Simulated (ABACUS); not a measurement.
**ScAl under changes of volume**

One of the cells (19.142 Å³/atom); the others are scaled copies at fixed shape and fractional positions:

```
Sc Al
1.0
     3.37035    0.00000    0.00000
     0.00000    3.37035    0.00000
     0.00000    0.00000    3.37035
Sc Al
1 1
Cartesian
  1.6852 1.6852 1.6852
  0.0000 0.0000 0.0000
```

The cell comes from a database or a generator and needn't be the stable form of this composition.

| Item | Value |
| --- | --- |
| Program | ABACUS 3.10.1 |
| Functional | PBE |
| Potentials or basis | PseudoDojo NC SR 0.4.1 PBE standard |
| Cutoff | 1075 eV |
| Density cutoff | 4299 eV |
| Basis | plane waves |
| k mesh | 8 × 8 × 8 |
| Occupations | fermi-dirac, width 0.05 eV |
| Spin | no spin polarisation |

```tsv
volume (Å³/atom)	energy over the lowest point (meV/atom)	pressure (GPa)
17.994	22.42	6.0
18.377	10.46	4.0
18.759	3.15	2.2
19.142	0.00	0.5
19.525	0.67	-1.0
19.908	4.77	-2.4
20.291	?	?
```

Problem. What does the run at 20.291 Å³/atom give?

Solution. Energy over the lowest point 11.96 meV/atom; pressure -3.6 GPa.

Worked out: A Birch-Murnaghan fit of order 3 (a polynomial in V^(-2/3)) to the other rows has its minimum at 19.26 Å³/atom with B0 = V·E''(V) = 77 GPa and B' = 3.9. It gives 12.00 meV/atom at 20.291 Å³/atom, against the run's 11.96, and -dE/dV = -3.6 GPa, against -3.6.

Energies are extrapolated to zero smearing.

Caveats: there are fewer bands than atomic start orbitals, so a level may be missed at k points of high symmetry.

Timing: 7 timed runs behind this (PBE equation of state; inputs of 2 atoms) took 6.5 to 8.7 s of wall time each (median 7.2 s), on 4 MPI ranks of Intel Xeon Platinum 8375C (Ice Lake). Launch command: `OMP_NUM_THREADS=1 mpirun -np 4 abacus > log`. The hosts were shared, so the times are rough.
